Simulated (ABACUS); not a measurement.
## LaP under changes of volume

One of the cells (27.339 Å³/atom); the others are scaled copies at fixed shape and fractional positions:

```
La P
1.0
     0.00000    3.01250    3.01250
     3.01250    0.00000    3.01250
     3.01250    3.01250    0.00000
La P
1 1
Cartesian
  0.0000 0.0000 0.0000
  3.0125 3.0125 3.0125
```

```yaml
Program: ABACUS 3.10.1
Functional: PBE
Potentials_or_basis: PseudoDojo NC SR 0.4.1 PBE standard
Cutoff: 1510 eV
Density_cutoff: 6041 eV
Basis: DZP LCAO (the cutoffs set its grid)
k_mesh: 8 × 8 × 8
Occupations: fermi-dirac, width 0.05 eV
Spin: no spin polarisation
```

| volume (Å³/atom) | energy over the lowest point (meV/atom) | pressure (GPa) |
| --- | --- | --- |
| 25.699 | 46.16 | 7.0 |
| 26.245 | 25.56 | 5.1 |
| 26.792 | 11.33 | 3.3 |
| 27.339 | 2.96 | 1.6 |
| 27.886 | 0.00 | 0.1 |
| 28.432 | 1.98 | -1.3 |
| 28.979 | ? | ? |

Question: What does the run at 28.979 Å³/atom give?

Answer: Energy over the lowest point 8.44 meV/atom; pressure -2.5 GPa.

Worked out: A Birch-Murnaghan fit of order 3 (a polynomial in V^(-2/3)) to the other rows has its minimum at 27.93 Å³/atom with B0 = V·E''(V) = 74 GPa and B' = 3.3. It gives 8.51 meV/atom at 28.979 Å³/atom, against the run's 8.44, and -dE/dV = -2.5 GPa, against -2.5.

Energies are extrapolated to zero smearing.

Caveats: the atomic orbitals were generated for these runs and aren't a published set; the basis of atomic orbitals isn't converged, which shifts pressures, moduli and gaps.

Run times: 7 timed runs behind this (PBE equation of state; inputs of 2 atoms) needed 4 to 4.4 s of wall time each (median 4.2 s), on 4 MPI ranks of Intel Xeon Platinum 8581C (Emerald Rapids). Launch command: `OMP_NUM_THREADS=1 mpirun -np 4 abacus > log`. The hosts were shared with other jobs, which can slow a run.
